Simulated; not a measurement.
Crystal: Ta2O5.

```xyz
7
Lattice="3.4008 0.0000 0.0000 -0.0081 3.8602 0.0000 -0.6999 -0.1083 8.1817" Properties=species:S:1:pos:R:3 pbc="T T T"
Ta    1.3540    3.7874    4.4039
Ta    2.3994   -0.0731    8.0193
O     1.4317   -0.0825    6.3326
O     3.0336    3.7603    3.5191
O     1.5357    0.0221    0.8299
O     1.2914    1.8456    4.4828
O     2.6993    1.8519    7.8392
```

The cell comes from a database or a generator and needn't be the stable form of this composition.

Program: an electronic-structure code. Alike in all runs: task band structure; potentials or basis built-in PAW; cell as given.

Task: Order these runs on this cell by their band gap on the k mesh, lowest first.
A. level HSE06; spin off; k mesh 6 × 6 × 2; cutoff (eV) 420; smearing fixed; level hse06; run kind scf
B. level LDA; spin off; k mesh 8 × 7 × 4; cutoff (eV) 420; smearing fermi-dirac 0.05 eV; points for each segment of the path 10
C. level PBE0; spin off; k mesh 6 × 6 × 2; cutoff (eV) 420; smearing fixed; level pbe0; run kind scf
D. level r2SCAN; spin SOC, no magnetisation; k mesh 8 × 7 × 4; cutoff (eV) 500; smearing fermi-dirac 0.05 eV; points for each segment of the path 10

Result: B (2.50 eV), D (2.98 eV), A (4.01 eV), C (4.77 eV).

Caveats: spin-orbit coupling is left out, which moves the levels of the heavy elements (some runs).

A k mesh can miss the band edges.

Not every run made on this cell is shown here.

Timing: 4 timed runs behind this (inputs of 7 atoms) needed 34 s to 3.5 min of wall time each, on 2 to 4 threads of various AMD EPYC, Arm Neoverse and Intel Xeon processors, plus one NVIDIA H100 GPU for 2 of the runs. For example: LDA band structure, 34 s on 4 threads; r2SCAN band structure with spin-orbit coupling, 3.5 min on 4 threads. This isn't a like-for-like benchmark. The hosts were shared, so the times are rough. The program was a development build.
